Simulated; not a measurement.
A run of the program:

File input:

```
crystal:
  lattice:
    - [0.0, 2.383, 2.383]
    - [2.383, 0.0, 2.383]
    - [2.383, 2.383, 0.0]
  atoms:
    - { symbol: Lu, position: [0.0, 0.0, 0.0] }
    - { symbol: "N", position: [0.5, 0.5, 0.5] }
hamiltonian:
  xc: { exchange: pbe, correlation: pbe, exx: { coeff: 0.25, omega: 0.3 } }
  pseudopotentials: { kind: paw }
kpoints:
  mp_grid: { grid: [5, 5, 5] }
scf:
  occupations: { method: fermi_dirac, width: 0.05 }
output:
  forces: true
  stress: true
  eigenvalues: true
relax:
  f_tol: 0.01
  max_steps: 40
  cell: { stress_tol: 0.05 }
```

Hardware: 1 × NVIDIA H100 80GB HBM3 with 2 threads of AMD EPYC 7R13 Processor (Zen 3) (shared host).

Estimate the wall time of this run.

Wall time 35 s on 1 × NVIDIA H100 80GB HBM3 with 2 threads of AMD EPYC 7R13 Processor (Zen 3), with other jobs on the host, peak memory 1.7 GiB. Counts: scf iterations 65, plane waves 531, k points 10, bands 19, ion steps 4.
